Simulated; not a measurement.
Input and output for Mo2N: DFT, PBEsol, PAW with the program's default frozen-core files, scalar-relativistic. This run: volume at 0.85 of the series' base cell.

The base volume is that of a database entry, with shape and atoms relaxed on PAW files at held volume, so it needn't be at zero pressure; the structure needn't be the stable phase, at rest or compressed.

Command: `dft run input.yaml --threads 1 --pin off --max-ram 3072MiB --backend cpu --events-out ev --progress --plain --runs-dir out` It took 7.2 s on 1 thread of Intel(R) Xeon(R) 6975P-C (Granite Rapids), with other jobs on the host, peak memory 0.51 GiB.

```yaml
crystal:
  lattice:
    - [1.3675163286, 0.7895359204, 4.7195649673]
    - [-1.3675163286, 0.7895359204, 4.7195649673]
    - [0.0, -1.5790718409, 4.7195649673]
  atoms:
    - { symbol: Mo, position: [0.2419487553, 0.2419487553, 0.2419487553] }
    - { symbol: Mo, position: [0.7580512447, 0.7580512447, 0.7580512447] }
    - { symbol: "N", position: [0.0, 0.0, 0.0] }
kpoints:
  mp_grid: { grid: [15, 15, 15] }
  band_path:
    path:
      - [0.0, 0.0, 0.0]
      - [0.5, 0.5, 0.5]
      - [0.8146760421, 0.1853239579, 0.5]
      - [0.5, -0.1853239579, 0.1853239579]
      - [0.5, 0.0, 0.0]
      - [0.0, 0.0, 0.0]
      - [0.3426619789, -0.3426619789, 0.0]
      - [0.6573380211, 0.0, 0.3426619789]
      - [0.5, 0.0, 0.5]
    npoints: 6
scf:
  occupations: { method: fermi_dirac, width: 0.05 }
hamiltonian:
  xc: pbesol
  pseudopotentials: { kind: paw }
output:
  forces: true
  stress: true
  eigenvalues: true
  populations: true
```

Output:

```
basis.fft_grid_basis auto: the FFT boxes are laid along the combinations [[1, 0, -1], [0, 1, -1], [0, 0, 1]] of the cell's own vectors, 2.735, 2.735 and 4.977 Å long. The dense box has 20×20×36 points. Along the cell's own vectors, as sized, it would have 36×36×36, 3.24 times as many. Of the 12 symmetry operations that the crystal satisfies within crystal.symmetry.tolerance (time reversal apart; of a slab, those that keep its plane) the dense box along the cell's own vectors carries 12, and the one as laid loses 8 of those. basis.fft_grid_basis: typed keeps the cell's own vectors: state it where this run's energies or levels are differenced outside the engine with another run's, or held beside a run that keeps those vectors.
Engine: dft
Pseudopotentials: kind: paw
Pseudopotential: Mo, paw, valence charge 14, recommended cutoff 420 eV (normal), Mo.paw
Pseudopotential: N, paw, valence charge 5, recommended cutoff 420 eV (normal), N.paw
Functional definition: PBEsol
  exchange = pbesol_x
  correlation = pbesol_c
Crystal: 3 atoms, lattice volume = 30.574 Å³
Basis set: ecut = 420 eV, 603 PW (Γ), FFT grids on a1−a3, a2−a3, a3, exchange–correlation on 40×40×72 points (8 copies of the dense FFT grid, shifted against one another)
Bands: 21, of which v1, the nominal top of the filled ones, is band 17 counted from 1 (16 counted from 0)
Symmetry: 12 space group operations
Space group: R-3m (ITA 166), of the structure as read, at distance tolerance 3.1e-5 Å
k-points: 344 of 3375
Non-local potential: Mo, projectors of the file, l = 0: 3, l = 1: 2, l = 2: 2, l = 3: 1
Non-local potential: N, projectors of the file, l = 0: 2, l = 1: 2, l = 2: 1
PAW form: soft (Blöchl's): semilocal exchange-correlation on the pseudo side does not see the compensation charge
PAW frozen core: Mo, regenerated for the run's functional, and the local potential with it (the file was generated under x = pbe(κ = 0.804, μ = 0.2195149727645171), c = pbe(β = 0.06672455060314922))
PAW frozen core: N, regenerated for the run's functional, and the local potential with it (the file was generated under x = pbe(κ = 0.804, μ = 0.2195149727645171), c = pbe(β = 0.06672455060314922))
PAW one-centre angular grid: Mo, 590 points (default); XC on 64 Gauss nodes
PAW one-centre angular grid: N, 110 points (default); XC on 64 Gauss nodes
Initial density: superposition of atomic densities (neutral atoms: chi_scale 0, normalization atom), corrected by the library's trained network
Initial wavefunctions: pseudopotential atomic-orbital guess
Functional: x = pbesol(κ = 0.804, μ = 0.12345679012345678), c = pbesol(β = 0.046)
SCF iter   1: F=—  HF=-10173.765580 eV  |F-HF|=—  |Δ(HF+E_count)|=         —  Δρ=2.62e-2  dr2=2.18e-1  ethr=1.77e-3  ⟨swp⟩=5.6  Hψ=33446  notcnv=0
preconditioner: auto → Kerker (q_TF=auto, 2.763 Å⁻¹)  [metal: Δε(μ)=0.003 eV  Ē_g=8.501 eV  σ=0.050 eV  W_gap=0.02  n_scr=10 (ndim 8)  ℏωp=27.7 eV  f_vac=0.000  D(μ)=1.51/eV (n_scr^D=16)]
SCF iter   2: F=—  HF=-10173.729359 eV  |F-HF|=—  |Δ(HF+E_count)|=   3.62e-2  Δρ=1.14e-2  dr2=4.62e-2  ethr=6.60e-4  ⟨swp⟩=2.0  Hψ=11028  notcnv=0  defer=6
SCF iter   3: F=—  HF=-10173.720429 eV  |F-HF|=—  |Δ(HF+E_count)|=   8.93e-3  Δρ=2.03e-3  dr2=1.50e-3  ethr=1.40e-4  ⟨swp⟩=2.0  Hψ=11528  notcnv=0  defer=7
SCF iter   4: F=—  HF=-10173.720017 eV  |F-HF|=—  |Δ(HF+E_count)|=   4.12e-4  Δρ=2.77e-4  dr2=2.39e-5  ethr=4.56e-6  ⟨swp⟩=2.0  Hψ=9661  notcnv=0  defer=7
SCF iter   5: F=—  HF=-10173.720016 eV  |F-HF|=—  |Δ(HF+E_count)|=   1.48e-6  Δρ=5.85e-5  dr2=2.16e-6  ethr=7.25e-8  ⟨swp⟩=2.3  Hψ=10872  notcnv=0  defer=7
SCF iter   6: F=-10173.720015 eV  HF=-10173.720015 eV  |F-HF|=3.57e-8  |Δ(HF+E_count)|=   4.22e-7  Δρ=1.33e-5  dr2=6.57e-8  ethr=3.03e-10  ⟨swp⟩=3.8  Hψ=32010  notcnv=0
SCF 1 converged in 6 iterations: F = -10173.720015 eV  dr2 = 6.57e-8
  greatest PAW one-centre occupation: 0.999 electrons in one spin orbital (limit 2), on the Mo atom at site 1 (counted from 0), in its partial waves of l = 0
NSCF: frozen V_eff on 49 k-points
SCF converged after 6 iterations
Free energy (F): -10173.720015 eV
Harris-Foulkes:  -10173.720015 eV  (|F-HF|=3.57e-8)
Internal energy: -10173.707113 eV  (E = F + TS)
E sigma→0 (E₀):  -10173.713564 eV
Entropy (-TS):   -0.012902 eV (-4.301 meV/atom)
Fermi energy:    24.777963 eV
--- Per-component energies (eV) ---
  E_band       = 48.529941
  E_kinetic    = 1036.441966
  E_local      = -1419.821320  (includes V_loc(G=0)·N_el)
  E_nonlocal   = 337.278759
  E_hartree    = 474.834897
  E_xc         = -431.821291
  E_vxc        = -542.967205  (∫ρ·V_xc dr)
  E_paw        = -6412.177650  (= ΣΔE_a)
  E_vpaw       = -312.072461  (= ΣTr[D̂ρ^β])
  E_aug_tail   = 0.000193  (compensation charges beyond the density's cutoff)
  E_ewald      = -3758.889364
  E_core_change = 0.446697  (= ΣΔE_core)
  E_smearing   = -0.012902  (= −TS)
  E_closure    = -0.000000  (closes the sum)
  Σ components = -10173.720015   (vs F -10173.720015, Δ=0.00e0)
--- Forces (eV/Å), atoms counted from 1 ---
  atom   1  Mo     0.00000000     0.00000000    -0.00947705
  atom   2  Mo     0.00000000    -0.00000000     0.00947705
  atom   3  N     -0.00000000     0.00000000    -0.00000000
  max |Σ_I F_I| component: 1.89e-29 eV/Å
--- Stress (GPa, compression-positive) ---
       63.763856       0.000000       0.000000
        0.000000      63.763856      -0.000000
       -0.000000      -0.000000      63.785766
  P = ⅓ Tr σ = 63.7712 GPa (637.712 kbar)
--- Band table (eV; the first three rows and the last of 344) ---
  k-point 0: bands = ["-36.5768", "-36.2751", "-11.6456", "-9.9503", "-9.9503", "-9.9338", "-9.7638", "-9.7638", "7.1976", "16.0365", "18.8356", "18.8356", "20.7066", "22.9239", "22.9317", "22.9317", "24.1728", "25.4357", "25.4357", "25.9807", "25.9807"]
  k-point 1: bands = ["-36.5635", "-36.2680", "-11.6159", "-10.0536", "-9.9656", "-9.9044", "-9.8389", "-9.7792", "7.2588", "16.1567", "18.5550", "18.8620", "20.8846", "22.7548", "23.0128", "23.0513", "23.6950", "25.3314", "25.4123", "26.1293", "26.4019"]
  k-point 2: bands = ["-36.5254", "-36.2480", "-11.5293", "-10.2547", "-10.0491", "-10.0085", "-9.9101", "-9.8225", "7.4211", "16.4651", "17.9851", "18.9192", "21.1702", "22.3282", "22.8752", "23.1579", "23.3760", "25.3024", "25.3266", "26.3194", "27.2949"]
  k-point 343: bands = ["-36.4998", "-36.3346", "-11.0412", "-10.6218", "-9.9768", "-9.9483", "-9.8457", "-9.7974", "7.5913", "16.0054", "18.9366", "19.1284", "19.8921", "22.3290", "22.8160", "23.1002", "24.0817", "24.2173", "25.4978", "26.4110", "26.8507"]
--- Löwdin populations: 3 sites ---
  site symbol       q [e]
     0     Mo     13.6655
     1     Mo     13.6655
     2      N      5.5172
  spilling = 0.004596 (of n_electrons = 33.000000)
```

populations.tsv:

```
# site	symbol	l	j	q
# orbitals = lowdin
# n_electrons = 33.000000
# spilling = 0.004596
0	Mo	0_4S	-	1.929956
0	Mo	0_5S	-	0.557172
0	Mo	1_4P	-	5.979513
0	Mo	2_4D	-	5.198904
1	Mo	0_4S	-	1.929956
1	Mo	0_5S	-	0.557172
1	Mo	1_4P	-	5.979513
1	Mo	2_4D	-	5.198904
2	N	0_2S	-	1.442722
2	N	1_2P	-	4.074509
```

Next run (shape and atoms relaxed at 0.8 of the base cell's volume), as changes to the input before:

```diff
   lattice:
-    - [1.3675163286, 0.7895359204, 4.7195649673]
-    - [-1.3675163286, 0.7895359204, 4.7195649673]
-    - [0.0, -1.5790718409, 4.7195649673]
+    - [1.33750277, 0.7722075843, 4.6435346555]
+    - [-1.33750277, 0.7722075843, 4.6435346555]
+    - [0.0, -1.5444151686, 4.6435346555]
   atoms:
-    - { symbol: Mo, position: [0.2419487553, 0.2419487553, 0.2419487553] }
-    - { symbol: Mo, position: [0.7580512447, 0.7580512447, 0.7580512447] }
+    - { symbol: Mo, position: [0.24289148, 0.24289148, 0.24289148] }
+    - { symbol: Mo, position: [0.75710852, 0.75710852, 0.75710852] }
   mp_grid: { grid: [15, 15, 15] }
-  band_path:
-    path:
-      - [0.0, 0.0, 0.0]
-      - [0.5, 0.5, 0.5]
-      - [0.8146760421, 0.1853239579, 0.5]
-      - [0.5, -0.1853239579, 0.1853239579]
-      - [0.5, 0.0, 0.0]
-      - [0.0, 0.0, 0.0]
-      - [0.3426619789, -0.3426619789, 0.0]
-      - [0.6573380211, 0.0, 0.3426619789]
-      - [0.5, 0.0, 0.5]
-    npoints: 6
 scf:
   stress: true
-  eigenvalues: true
-  populations: true
+relax:
+  f_tol: 0.01
+  max_steps: 30
+  cell: { stress_tol: 0.13, fix: [volume] }
```

Results part of the output:

```
basis re-selected at this cell: Δ(F+E_penalty+E_count) = -2.029e-6 eV, ΔP = +0.001 GPa vs the last step (what re-selecting the basis moved, of the pressure what is left beyond the Pulay correction that the steps carried, after the strain that the cell walked since its last selection, with what the two solves' SCF thresholds leave and, on support functions, any second-order correction that the steps lacked; it is no measure of the basis error at this ecutwfc). This SCF's stress stands 2.39e-2 GPa from its target on what of the cell is left free (relax.cell.stress_tol is 1.30e-1 GPa) and its largest allowed force component is 2.63e-3 eV/Å (relax.f_tol is 1.00e-2 eV/Å): within both
SCF converged after 7 iterations
Free energy (F): -10172.792567 eV
Harris-Foulkes:  -10172.792567 eV  (|F-HF|=3.64e-12)
Internal energy: -10172.780475 eV  (E = F + TS)
E sigma→0 (E₀):  -10172.786521 eV
Entropy (-TS):   -0.012092 eV (-4.031 meV/atom)
Fermi energy:    26.485476 eV
--- Per-component energies (eV) ---
  E_band       = 101.073423
  E_kinetic    = 1046.626729
  E_local      = -1323.099849  (includes V_loc(G=0)·N_el)
  E_nonlocal   = 339.254088
  E_hartree    = 449.425209
  E_xc         = -434.646918
  E_vxc        = -546.717277  (∫ρ·V_xc dr)
  E_paw        = -6413.509194  (= ΣΔE_a)
  E_vpaw       = -313.840862  (= ΣTr[D̂ρ^β])
  E_aug_tail   = 0.000175  (compensation charges beyond the density's cutoff)
  E_ewald      = -3837.277414
  E_core_change = 0.446697  (= ΣΔE_core)
  E_smearing   = -0.012092  (= −TS)
  E_closure    = 0.000000  (closes the sum)
  Σ components = -10172.792567   (vs F -10172.792567, Δ=0.00e0)
--- Forces (eV/Å), atoms counted from 1 ---
  atom   1  Mo     0.00000000    -0.00000000    -0.00263076
  atom   2  Mo    -0.00000000     0.00000000     0.00263076
  atom   3  N      0.00000000    -0.00000000    -0.00000000
  max |Σ_I F_I| component: 8.67e-19 eV/Å
--- Stress (GPa, compression-positive) ---
      103.284206       0.000000       0.000000
        0.000000     103.284206      -0.000000
        0.000000      -0.000000     103.320040
  P = ⅓ Tr σ = 103.2962 GPa (1032.962 kbar)
--- Relaxed structure (4 steps of the walk, 4 accepted, 1 SCFs on fresh bases) ---
  F+E_penalty+E_count = -10172.79256694 eV   max|allowed force component| = 2.631e-3 eV/Å   (the final SCF, on the basis selected at the relaxed cell)
  cell:  # Å, volume = 28.7759 Å³
    - [1.3384702488382747, 0.7727661584690835, 4.636824162126677]
    - [-1.3384702488382747, 0.7727661584690835, 4.636824162126677]
    - [6.390636480484096e-34, -1.5455323169381663, 4.636824162126677]
  atoms:
    - { symbol: Mo, position: [0.2414236426053086, 0.2414236426053086, 0.24142364260530863] }
    - { symbol: Mo, position: [0.7585763573946913, 0.7585763573946913, 0.7585763573946914] }
    - { symbol: N, position: [2.49052155979516e-19, 2.4905215597951493e-19, 2.490521559795155e-19] }
```

Next run (volume at 0.8 of the series' base cell), as changes to the input before:

```diff
   lattice:
-    - [1.33750277, 0.7722075843, 4.6435346555]
-    - [-1.33750277, 0.7722075843, 4.6435346555]
-    - [0.0, -1.5444151686, 4.6435346555]
+    - [1.3384702488, 0.7727661585, 4.6368241621]
+    - [-1.3384702488, 0.7727661585, 4.6368241621]
+    - [0.0, -1.5455323169, 4.6368241621]
   atoms:
-    - { symbol: Mo, position: [0.24289148, 0.24289148, 0.24289148] }
-    - { symbol: Mo, position: [0.75710852, 0.75710852, 0.75710852] }
+    - { symbol: Mo, position: [0.2414236426, 0.2414236426, 0.2414236426] }
+    - { symbol: Mo, position: [0.7585763574, 0.7585763574, 0.7585763574] }
   mp_grid: { grid: [15, 15, 15] }
+  band_path:
+    path:
+      - [0.0, 0.0, 0.0]
+      - [0.5, 0.5, 0.5]
+      - [0.8148166296, 0.1851833704, 0.5]
+      - [0.5, -0.1851833704, 0.1851833704]
+      - [0.5, 0.0, 0.0]
+      - [0.0, 0.0, 0.0]
+      - [0.3425916852, -0.3425916852, 0.0]
+      - [0.6574083148, 0.0, 0.3425916852]
+      - [0.5, 0.0, 0.5]
+    npoints: 6
 scf:
   stress: true
-relax:
-  f_tol: 0.01
-  max_steps: 30
-  cell: { stress_tol: 0.13, fix: [volume] }
+  eigenvalues: true
+  populations: true
```

Command: `dft run input.yaml --threads 1 --pin off --max-ram 3072MiB --backend cpu --events-out ev --progress --plain --runs-dir out` It took 7.7 s on 1 thread of Intel(R) Xeon(R) 6975P-C (Granite Rapids) (shared host), peak memory 0.49 GiB.

Results part of the output:

```
SCF 1 converged in 6 iterations: F = -10172.792567 eV  dr2 = 6.32e-8
  greatest PAW one-centre occupation: 0.999 electrons in one spin orbital (limit 2), on the Mo atom at site 1 (counted from 0), in its partial waves of l = 0
NSCF: frozen V_eff on 49 k-points
SCF converged after 6 iterations
Free energy (F): -10172.792567 eV
Harris-Foulkes:  -10172.792567 eV  (|F-HF|=4.01e-8)
Internal energy: -10172.780475 eV  (E = F + TS)
E sigma→0 (E₀):  -10172.786521 eV
Entropy (-TS):   -0.012092 eV (-4.031 meV/atom)
Fermi energy:    26.485446 eV
--- Per-component energies (eV) ---
  E_band       = 101.073383
  E_kinetic    = 1046.626464
  E_local      = -1323.098675  (includes V_loc(G=0)·N_el)
  E_nonlocal   = 339.253815
  E_hartree    = 449.424407
  E_xc         = -434.646917
  E_vxc        = -546.717276  (∫ρ·V_xc dr)
  E_paw        = -6413.509028  (= ΣΔE_a)
  E_vpaw       = -313.840650  (= ΣTr[D̂ρ^β])
  E_aug_tail   = 0.000175  (compensation charges beyond the density's cutoff)
  E_ewald      = -3837.277414
  E_core_change = 0.446697  (= ΣΔE_core)
  E_smearing   = -0.012092  (= −TS)
  E_closure    = 0.000000  (closes the sum)
  Σ components = -10172.792567   (vs F -10172.792567, Δ=0.00e0)
--- Forces (eV/Å), atoms counted from 1 ---
  atom   1  Mo     0.00000000    -0.00000000    -0.00284153
  atom   2  Mo     0.00000000     0.00000000     0.00284153
  atom   3  N     -0.00000000     0.00000000     0.00000000
  max |Σ_I F_I| component: 8.41e-30 eV/Å
--- Stress (GPa, compression-positive) ---
      103.284472       0.000000       0.000000
        0.000000     103.284472       0.000000
       -0.000000       0.000000     103.320303
  P = ⅓ Tr σ = 103.2964 GPa (1032.964 kbar)
--- Band table (eV; the first three rows and the last of 344) ---
  k-point 0: bands = ["-34.9100", "-34.5206", "-10.1909", "-8.1190", "-8.1190", "-8.1123", "-7.8939", "-7.8939", "8.6408", "17.3926", "20.2639", "20.2639", "22.3588", "24.4885", "24.4885", "24.6645", "25.7195", "27.2256", "27.2256", "27.7404", "27.7404"]
  k-point 1: bands = ["-34.8930", "-34.5113", "-10.1550", "-8.2522", "-8.1379", "-8.0699", "-7.9865", "-7.9125", "8.7090", "17.5245", "19.9802", "20.2963", "22.5292", "24.3010", "24.6191", "24.7448", "25.2332", "27.0954", "27.1278", "27.9183", "28.2367"]
  k-point 2: bands = ["-34.8441", "-34.4855", "-10.0506", "-8.4996", "-8.2454", "-8.1910", "-8.0756", "-7.9646", "8.8872", "17.8573", "19.3909", "20.3680", "22.8107", "23.8520", "24.3879", "24.8266", "24.9724", "27.0109", "27.0547", "28.1326", "29.2252"]
  k-point 343: bands = ["-34.8146", "-34.5943", "-9.4702", "-8.9485", "-8.1548", "-8.1200", "-7.9919", "-7.9316", "9.1209", "17.4435", "20.3841", "20.5960", "21.2040", "23.8921", "24.5367", "24.6469", "25.7003", "25.8397", "27.1896", "28.3152", "28.7941"]
--- Löwdin populations: 3 sites ---
  site symbol       q [e]
     0     Mo     13.6825
     1     Mo     13.6825
     2      N      5.4875
  spilling = 0.004469 (of n_electrons = 33.000000)
```

Next run (shape and atoms relaxed at 0.7 of the base cell's volume), as changes to the input before:

```diff
   lattice:
-    - [1.3384702488, 0.7727661585, 4.6368241621]
-    - [-1.3384702488, 0.7727661585, 4.6368241621]
-    - [0.0, -1.5455323169, 4.6368241621]
+    - [1.2792753779, 0.7385899838, 4.4413811204]
+    - [-1.2792753779, 0.7385899838, 4.4413811204]
+    - [0.0, -1.4771799676, 4.4413811204]
   atoms:
-    - { symbol: Mo, position: [0.2414236426, 0.2414236426, 0.2414236426] }
-    - { symbol: Mo, position: [0.7585763574, 0.7585763574, 0.7585763574] }
+    - { symbol: Mo, position: [0.24289148, 0.24289148, 0.24289148] }
+    - { symbol: Mo, position: [0.75710852, 0.75710852, 0.75710852] }
   mp_grid: { grid: [15, 15, 15] }
-  band_path:
-    path:
-      - [0.0, 0.0, 0.0]
-      - [0.5, 0.5, 0.5]
-      - [0.8148166296, 0.1851833704, 0.5]
-      - [0.5, -0.1851833704, 0.1851833704]
-      - [0.5, 0.0, 0.0]
-      - [0.0, 0.0, 0.0]
-      - [0.3425916852, -0.3425916852, 0.0]
-      - [0.6574083148, 0.0, 0.3425916852]
-      - [0.5, 0.0, 0.5]
-    npoints: 6
 scf:
   stress: true
-  eigenvalues: true
-  populations: true
+relax:
+  f_tol: 0.01
+  max_steps: 30
+  cell: { stress_tol: 0.23, fix: [volume] }
```

Results part of the output:

```
basis re-selected at this cell: Δ(F+E_penalty+E_count) = +6.588e-6 eV, ΔP = +0.005 GPa vs the last step (what re-selecting the basis moved, of the pressure what is left beyond the Pulay correction that the steps carried, after the strain that the cell walked since its last selection, with what the two solves' SCF thresholds leave and, on support functions, any second-order correction that the steps lacked; it is no measure of the basis error at this ecutwfc). This SCF's stress stands 1.47e-2 GPa from its target on what of the cell is left free (relax.cell.stress_tol is 2.30e-1 GPa) and its largest allowed force component is 2.63e-4 eV/Å (relax.f_tol is 1.00e-2 eV/Å): within both
SCF converged after 7 iterations
Free energy (F): -10169.237045 eV
Harris-Foulkes:  -10169.237045 eV  (|F-HF|=1.82e-12)
Internal energy: -10169.226746 eV  (E = F + TS)
E sigma→0 (E₀):  -10169.231895 eV
Entropy (-TS):   -0.010299 eV (-3.433 meV/atom)
Fermi energy:    30.578445 eV
--- Per-component energies (eV) ---
  E_band       = 225.827126
  E_kinetic    = 1072.253593
  E_local      = -1110.437410  (includes V_loc(G=0)·N_el)
  E_nonlocal   = 345.222532
  E_hartree    = 396.495535
  E_xc         = -441.220721
  E_vxc        = -555.436556  (∫ρ·V_xc dr)
  E_paw        = -6417.222210  (= ΣΔE_a)
  E_vpaw       = -318.766230  (= ΣTr[D̂ρ^β])
  E_aug_tail   = 0.000129  (compensation charges beyond the density's cutoff)
  E_ewald      = -4014.764890
  E_core_change = 0.446697  (= ΣΔE_core)
  E_smearing   = -0.010299  (= −TS)
  E_closure    = 0.000000  (closes the sum)
  Σ components = -10169.237045   (vs F -10169.237045, Δ=0.00e0)
--- Forces (eV/Å), atoms counted from 1 ---
  atom   1  Mo     0.00000000     0.00000000    -0.00026349
  atom   2  Mo     0.00000000    -0.00000000     0.00026349
  atom   3  N      0.00000000    -0.00000000    -0.00000000
  max |Σ_I F_I| component: 3.37e-29 eV/Å
--- Stress (GPa, compression-positive) ---
      224.915951       0.000000      -0.000000
        0.000000     224.915951      -0.000000
       -0.000000      -0.000000     224.937930
  P = ⅓ Tr σ = 224.9233 GPa (2249.233 kbar)
--- Relaxed structure (5 steps of the walk, 5 accepted, 1 SCFs on fresh bases) ---
  F+E_penalty+E_count = -10169.23704461 eV   max|allowed force component| = 2.635e-4 eV/Å   (the final SCF, on the basis selected at the relaxed cell)
  cell:  # Å, volume = 25.1789 Å³
    - [1.2749871481230313, 0.7361141731821451, 4.47130721249329]
    - [-1.2749871481230313, 0.7361141731821451, 4.47130721249329]
    - [8.259127911295248e-34, -1.4722283463642902, 4.47130721249329]
  atoms:
    - { symbol: Mo, position: [0.24035673995902201, 0.24035673995902201, 0.24035673995902201] }
    - { symbol: Mo, position: [0.7596432600409779, 0.7596432600409779, 0.7596432600409779] }
    - { symbol: N, position: [-1.6191942598493332e-34, -1.6244216384629307e-34, 1.7078319379938242e-34] }
```

The PAW files were made under PBE. The structure type is held throughout; the real material can change phase at far lower pressure.
